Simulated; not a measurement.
**CsHF2: the band gap up the ladder of functionals**

The task here is to estimate one member of a computed series from the others.

Code: an electronic-structure code. PAW datasets, plane waves. No spin polarisation and no zero-point or thermal motion.

## The cell

The cell was relaxed beforehand with r2SCAN.

Space group I4/mcm (No. 140), tetragonal; a = 6.113 Å, c = 7.817 Å in the conventional setting, 18.26 Å³ an atom. Around Cs lie 8 F at 3.09 Å; around H lie 2 F at 1.14 Å; around F lie 1 H at 1.14 Å.

The structure in full:

Space group I4/mcm (No. 140). a = 6.113 Å, b = 6.113 Å, c = 7.817 Å, α = 90.00°, β = 90.00°, γ = 90.00°
| atom | site | symmetry | x | y | z |
| --- | --- | --- | --- | --- | --- |
| Cs | 4a | 422 | 0.0000 | 0.0000 | 0.7500 |
| H | 4d | m.mm | 0.0000 | 0.5000 | 0.0000 |
| F | 8h | m.2m | 0.3683 | 0.8683 | 0.5000 |

The first run:

The input, input.yaml:

```yaml
crystal:
  lattice:
    - [-3.0564638275, 3.0564638275, 3.9084153383]
    - [3.0564638275, -3.0564638275, 3.9084153383]
    - [3.0564638275, 3.0564638275, -3.9084153383]
  atoms:
    - { symbol: Cs, position: [0.75, 0.75, 0.0] }
    - { symbol: Cs, position: [0.25, 0.25, 0.0] }
    - { symbol: H, position: [0.5, 0.0, 0.5] }
    - { symbol: H, position: [0.0, 0.5, 0.5] }
    - { symbol: F, position: [0.3683085497, 0.8683085497, 0.2366170994] }
    - { symbol: F, position: [0.8683085497, 0.6316914503, 0.5] }
    - { symbol: F, position: [0.6316914503, 0.1316914503, 0.7633829006] }
    - { symbol: F, position: [0.1316914503, 0.3683085497, 0.5] }
kpoints:
  mp_grid: { grid: [6, 6, 6] }
  band_path:
    path:
      - [[0.0, 0.0, 0.0], [2.27552948397e-18, -2.27552948397e-18, 0.5], [0.25, 0.25, 0.25], [-2.118628586752e-17, 0.5, 2.118628586752e-17], [0.0, 0.0, 0.0], [0.5, 0.5, -0.5], [0.4028893067794, 0.5971106932206, -0.4028893067794]]
      - [[-0.4028893067794, 0.4028893067794, 0.4028893067794], [0.0, 0.0, 0.0]]
      - [[2.27552948397e-18, -2.27552948397e-18, 0.5], [-0.3057786135588, 0.3057786135588, 0.5]]
      - [[0.5, 0.5, -0.3057786135588], [0.5, 0.5, -0.5]]
    npoints: 10
hamiltonian:
  xc: pbe
scf:
  occupations: { method: fermi_dirac, width: 0.02 }
  n_extra_bands: 6
output:
  forces: true
  stress: true
  eigenvalues: true
```

Command:

```sh
$ dft run input.yaml --threads 4 --pin off --max-ram 5529MiB --backend cpu --events-out ev --progress --plain --runs-dir out
```

Steps of the session up to this table: Band structure with PBE; r2SCAN; HSE06 at the same geometry; PBE+SOC at the same geometry; PBE0.

One of the session's tables, all rows but one given; the rest of the session is left out.

| level | gap (eV) |
| --- | --- |
| PBE | 6.66 |
| r2SCAN | 7.33 |
| HSE06 | 8.62 |
| PBE+SOC | 6.63 |
| PBE0 | ? |

**Question.** Estimate the row for PBE0.

**Answer.** gap (eV): 9.39. In the column «gap (eV)» it is the highest.

Meshes: PBE 6×6×6, r2SCAN 6×6×6, HSE06 4×4×4, PBE+SOC 6×6×6, PBE0 4×4×4

The gap runs from 6.63 eV (PBE+SOC) to 9.39 eV (PBE0). Against HSE06, PBE is short by 1.96 eV, at 77 % of it, and r2SCAN 85 %. PBE0 lies 0.77 eV above HSE06, which differs from it by screening the long-range exchange.

To keep in mind: Warnings in the runs' records: stress exchange threshold loose, stress scf threshold loose.

Timing: 5 timed runs behind this (inputs of 8 atoms) needed 4.1 to 77 s of wall time each (median 21 s), on 4 threads of Arm Neoverse V2. For example: PBE band structure, 4.1 s; r2SCAN single point, 5.1 s; HSE06 single point, 76 s; PBE0 single point, 77 s. This isn't a like-for-like benchmark. The hosts were shared, so the times are rough. The program was a development build.
